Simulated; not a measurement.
**CaS (Oldhamite): the effect of functional**

Crystal: CaS (Oldhamite).

```
CELL_PARAMETERS angstrom
0.00000 2.84300 2.84300
2.84300 0.00000 2.84300
2.84300 2.84300 0.00000
ATOMIC_POSITIONS crystal
Ca 0.00000 0.00000 0.00000
S 0.50000 0.50000 0.50000
```

Alike in all runs:

* Program: an electronic-structure code
* Task: single point
* Potentials or basis: all-electron PAW datasets made for the crystal
* k mesh: 6 × 6 × 6
* Occupations: fermi-dirac, width 0.05 eV
* Spin: no spin polarisation

One run gave: gap on the mesh 2.23 eV; pressure -1.6 GPa. Which functional did it use?
A. PBE0
B. HSE06
C. PBEsol

C.

```csv
functional,cutoff,gap on the mesh (eV),pressure (GPa)
PBEsol,240 eV (chosen from the basis error),2.23,-1.6
HSE06,270 eV (chosen from the basis error),3.40,0.4
PBE0,270 eV (chosen from the basis error),4.10,0.3
```

A k mesh can miss the band edges.

Run times: 3 timed runs behind this (inputs of 2 atoms) took 3.7 to 69 s of wall time each, on 1 to 2 threads of AMD EPYC 7R43 (Zen 3) or Arm Neoverse V2. The hosts were shared, and the program was a development build.
